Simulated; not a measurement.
# How C relaxes around defects on C sites

Host: C (diamond type, Fd-3m), a cell from the COD. Each run holds one defect in a supercell and relaxes the ions at the host's lattice; DFT with the program (plane waves and PAW, scalar-relativistic, PBE). Charged cells have a uniform background.

Q: Which defects push their neighbours away, and which pull them in?

A: 

| defect | cell charge | atoms in the cell | neighbours in the host (Å) | after relaxing (Å) | change (%) | gap on the mesh (eV) | absolute moment (μB) |
| --- | --- | --- | --- | --- | --- | --- | --- |
| N for C | +1 | 54 | 4 C at 1.54 | 1.56 | +1.0 | 3.2 | run without spin |
| Ti for C | 0 | 54 | 4 C at 1.54 | 1.82 | +18.0 | 2.3 | run without spin |
| Ni for C | -2 | 54 | 4 C at 1.54 | 1.75 | +13.5 | none | 0.6 |
| Ga for C | -1 | 54 | 4 C at 1.54 | 1.77 | +14.3 | 2.9 | run without spin |
| As for C | 0 | 54 | 4 C at 1.54 | 1.76 | +13.8 | none | 0.0 |
| As for C | +1 | 54 | 4 C at 1.54 | 1.75 | +13.6 | 3.9 | run without spin |

The neighbours move outwards in every case. The widest shell is that of Ti for C (+18.0 %), the tightest that of N for C (+1) (+1.0 %). Over the substituted atoms the rank correlation of the mean distance with the covalent radius of the new atom is 0.64; the charge of the cells differs too.

The perfect cells hold 54 atoms, so the defects feel their images. No gap above 0.1 eV remains in the cells of Ni for C (-2) and As for C (0), so the state there may be spread over the cell or only partly filled; the count of electrons, a small gap of the host in PBE or the small cell can cause that. The open d or f shell of Ni is treated in PBE without a Hubbard term. The calculated pressure of the neutral cells reaches 20 GPa. The atoms started on their sites, so minima off the site may be missed. Runs in which the defect rebuilt its surroundings (a neighbour moved by more than 0.75 Å, or the shell split) are left out, so the table shows the tamer cases.

Timing: 6 timed runs behind this (inputs of 54 atoms) needed 70 s to 6.4 min of wall time each (median 2.1 min), on one thread of various Arm Neoverse and Intel Xeon processors. Launch command: `dft run input.yaml --threads 1 --pin off --max-ram 3072MiB --backend cpu --events-out ev --progress --plain --runs-dir out`. The machines were shared, and the program was a development build.
